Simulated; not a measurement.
Method: DFT r2SCAN, scalar-relativistic, plane waves, PAW. Settings: cutoff 500 eV, Γ-centred meshes no coarser than 0.19 Å⁻¹ for metals and 0.3 Å⁻¹ for insulators (2π included), Gaussian smearing.

All energies are static (0 K, no zero-point motion). Only the structures computed here compete, so a lower one can exist. For metals, differences of a few meV/atom aren't resolved. The magnetic state reached may not be the lowest. Magnetic atoms first started from parallel or listed moments, and other orders weren't tried. The functional can misorder magnetic and non-magnetic phases.

3 distinct structures were compared, and only named types are asked about.

Task: Which is lower for FeCo₃, the BiF3 (D0_3) or the Cu3Au (L1_2) structure, and by how much?

Result: The BiF3 (D0_3) structure, by 68 meV/atom. It takes 11.2 Å³/atom against 11.1.

Cost: 6 of the runs behind this (r2SCAN cell relaxation) took 71 s to 20 min of wall time each (median 5.3 min), on 1 to 2 threads of various Arm Neoverse and Intel Xeon processors (where recorded). Some hosts were shared with other jobs. The program was a development build.
